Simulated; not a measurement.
A plane-wave DFT run (scalar-relativistic PAW potentials unless the input names others): input and command.

```yaml
crystal:
  lattice:
    - [3.543992905, 0.0, 0.0]
    - [-1.7719964525, 3.0691878866, 0.0]
    - [0.0, 0.0, 32.2662356213]
  atoms:
    - { symbol: S, position: [0.0, 0.0, 0.4534473877] }
    - { symbol: Ta, position: [0.6666666667, 0.3333333333, 0.4999704049] }
    - { symbol: S, position: [0.0, 0.0, 0.5464934221] }
  periodic: [true, true, false]
basis:
  ecutwfc: "700 eV"
kpoints:
  mp_grid: { grid: [15, 15, 1] }
hamiltonian:
  xc: pbe
  dispersion: d3bj
scf:
  occupations: { method: gaussian, width: 0.1 }
output:
  forces: true
  eigenvalues: true
  stress: true
```

```bash
dft run input.yaml --threads 1 --pin off --max-ram 3072MiB --backend cpu --events-out ev --progress --plain --runs-dir out
```

Abridged log:
```
Pseudopotentials: kind: paw
Pseudopotential: S, paw, valence charge 6, recommended cutoff 420 eV (normal)
Pseudopotential: Ta, paw, valence charge 13, recommended cutoff 420 eV (normal)
Functional definition: PBE
Crystal: 3 atoms, lattice volume = 350.966 Å³
Basis set: ecut = 700 eV, 14869 PW (Γ), exchange–correlation on 64×64×576 points (8 copies of the dense FFT grid, shifted against one another)
Bands: 17, of which v1, the nominal top of the filled ones, is band 13 counted from 1 (12 counted from 0)
Symmetry: 12 space group operations
Space group: P-6m2 (ITA 187), of the structure as read, at distance tolerance 7.1e-5 Å
k-points: 27 of 225 (time reversal used)
Initial density: superposition of atomic densities (neutral atoms: chi_scale 0, normalization atom), corrected by the library's trained network
Initial wavefunctions: pseudopotential atomic-orbital guess
Functional: x = pbe(κ = 0.804, μ = 0.21951497), c = pbe(β = 0.06672455)
SCF iter   1: F=—  HF=-11740.002678 eV  |F-HF|=—  |Δ(HF+E_count)|=         —  Δρ=1.68e-3  dr2=1.58e-2  ethr=1.77e-3  ⟨swp⟩=13.3  Hψ=4317  notcnv=0
SCF iter   2: F=—  HF=-11740.007054 eV  |F-HF|=—  |Δ(HF+E_count)|=   4.38e-3  Δρ=6.06e-4  dr2=9.37e-4  ethr=6.31e-5  ⟨swp⟩=3.4  Hψ=1293  notcnv=0  defer=3
SCF iter   3: F=—  HF=-11740.007212 eV  |F-HF|=—  |Δ(HF+E_count)|=   1.58e-4  Δρ=2.12e-4  dr2=3.82e-4  ethr=3.75e-6  ⟨swp⟩=3.4  Hψ=900  notcnv=0  defer=3
SCF iter   4: F=—  HF=-11740.007210 eV  |F-HF|=—  |Δ(HF+E_count)|=   2.05e-6  Δρ=1.06e-4  dr2=8.10e-5  ethr=1.53e-6  ⟨swp⟩=2.3  Hψ=665  notcnv=0  defer=3
SCF iter   5: F=—  HF=-11740.007353 eV  |F-HF|=—  |Δ(HF+E_count)|=   1.43e-4  Δρ=3.51e-5  dr2=1.31e-5  ethr=3.24e-7  ⟨swp⟩=3.4  Hψ=884  notcnv=0  defer=3
SCF iter   6: F=—  HF=-11740.007358 eV  |F-HF|=—  |Δ(HF+E_count)|=   5.15e-6  Δρ=8.21e-6  dr2=3.77e-7  ethr=5.23e-8  ⟨swp⟩=3.1  Hψ=845  notcnv=0  defer=3
SCF iter   7: F=-11740.007359 eV  HF=-11740.007359 eV  |F-HF|=1.50e-7  |Δ(HF+E_count)|=   5.78e-7  Δρ=3.15e-6  dr2=2.73e-8  ethr=4.00e-10  ⟨swp⟩=13.6  Hψ=3385  notcnv=0
SCF 1 converged in 7 iterations: F = -11740.007359 eV  dr2 = 2.73e-8
SCF converged after 7 iterations
Free energy (F): -11740.007359 eV
Harris-Foulkes:  -11740.007359 eV  (|F-HF|=1.50e-7)
Internal energy: -11739.991733 eV  (E = F + TS)
E sigma→0 (E₀):  -11739.999546 eV
Entropy (-TS):   -0.015626 eV (-5.209 meV/atom)
Fermi energy:    -6.079823 eV
  E_disp       = -0.756273  (pairwise vdW)
--- Forces (eV/Å), atoms counted from 1 ---
  atom   1  S      0.00000000     0.00000000    -0.00285537
  atom   2  Ta     0.00000000     0.00000000     0.00000000
  atom   3  S      0.00000000     0.00000000     0.00285537
--- 2D stress c σ (N/m, compression-positive) ---
       -8.708799       0.000000       0.000000
        0.000000      -8.708799       0.000000
        0.000000       0.000000       0.000000
  P = ½ c Tr σ = -8.7088 N/m
```

Apart from outputs, empty bands and the relaxation, which only the reference makes, the input differs from a reference run on usual settings in basis.ecutwfc: 420 → "700 eV". The reference, at the same geometry, ended its own course with largest force 0.003 eV/Å, no gap on the mesh. This run converged in 7 SCF iterations with an energy at zero smearing 0.48 meV/atom below the reference's, largest force 0.003 eV/Å, no gap on the mesh.

Of two timed runs behind this (inputs of 3 atoms), the shorter took 23 s of wall time and the longer 63 s, on one thread (processor not recorded). For example: PBE+D3(BJ) relaxation, 63 s. The program was a development build.
